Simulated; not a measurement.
# BAs: the cost of one run

Program: an electronic-structure code. Level of theory: DFT PBE, scalar-relativistic, plane waves, PAW. These are calculated values, not measurements.

2 further runs of the same task are left out: 2 set aside as unsound or not needed. Runs told in other sessions of the task aren't counted.

## Step 1: The starting structure

The structure is cubic, space group F-43m (No. 216). Conventional cell: a = 4.809 Å, b = 4.809 Å, c = 4.809 Å, α = 90.00°, β = 90.00°, γ = 90.00°. B (site symmetry -43m) is surrounded by 4 As at 2.08 Å. As (site symmetry -43m) is surrounded by 4 B at 2.08 Å.

As a file:

```
B As
1.0
     4.80882    0.00000    0.00000
     0.00000    2.40441   -2.40441
     0.00000    7.21323    7.21323
B As
6 6
Direct
  0.00000 0.00000 0.33333
  0.50000 0.50000 0.50000
  0.00000 0.00000 0.66667
  0.50000 0.50000 0.83333
  0.00000 0.00000 0.00000
  0.50000 0.50000 0.16667
  0.75000 0.00000 0.50000
  0.25000 0.50000 0.66667
  0.75000 0.00000 0.83333
  0.25000 0.50000 0.00000
  0.75000 0.00000 0.16667
  0.25000 0.50000 0.33333
```

It is built from the cell relaxed beforehand with the same method (13.90 Å³/atom).

## Step 2: Zero of energy

The cell is repeated 6 times, 12 atoms in all. The reference gives a free energy of -30072.6286 eV, pressure 0.04 GPa, largest force 0.001 eV/Å and gap on the mesh 1.21 eV. It was computed beforehand with the settings of the runs below.

## Step 3: Setting up sliding across a plane

The cut lies on the cell's a–b face, a (0 -1 1) plane of area 16.35 Å², between layers 1.70 Å apart (As, B below, As, B above); the cell is 10.2 Å thick. Vector c is tilted by f times 1·a − 1·b (length 5.890 Å) with the atoms' Cartesian places fixed: one unrelaxed fault per cell.

## Step 4: f = 0.200

Input file input.yaml:

```yaml
crystal:
  lattice:
    - [4.8088223233, 0.0, 0.0]
    - [0.0, 2.4044111616, -2.4044111616]
    - [0.9617644647, 6.7323512526, 7.6941157172]
  atoms:
    - { symbol: B, position: [-0.0499966667, 0.0499966667, 0.2499833333] }
    - { symbol: B, position: [0.41667, 0.58333, 0.41665] }
    - { symbol: B, position: [-0.1166633333, 0.1166633333, 0.5833166667] }
    - { symbol: B, position: [0.3500033333, 0.6499966667, 0.7499833333] }
    - { symbol: B, position: [-0.18333, 0.18333, 0.91665] }
    - { symbol: B, position: [0.4833366667, 0.5166633333, 0.0833166667] }
    - { symbol: As, position: [0.66667, 0.08333, 0.41665] }
    - { symbol: As, position: [0.1333366667, 0.6166633333, 0.5833166667] }
    - { symbol: As, position: [0.6000033333, 0.1499966667, 0.7499833333] }
    - { symbol: As, position: [0.06667, 0.68333, 0.91665] }
    - { symbol: As, position: [0.7333366667, 0.0166633333, 0.0833166667] }
    - { symbol: As, position: [0.2000033333, 0.5499966667, 0.2499833333] }
basis:
  ecutwfc: 420
kpoints:
  mp_grid: { grid: [6, 8, 3] }
hamiltonian:
  xc: pbe
scf:
  occupations: { method: gaussian, width: 0.05 }
output:
  forces: true
  stress: true
  eigenvalues: true
  write_density: true
  write_potential: true
  elf: true
  volumetric_format: npy
```

Command:

```console
$ dft run input.yaml --threads 2 --pin off --max-ram 5120MiB --backend cpu --events-out ev --progress --plain --runs-dir out
```

What time and memory should one allow on 2 threads of Intel Xeon Platinum 8375C at 2.90GHz (Ice Lake), shared host?

About 44 s, with a peak of 0.83 GiB.
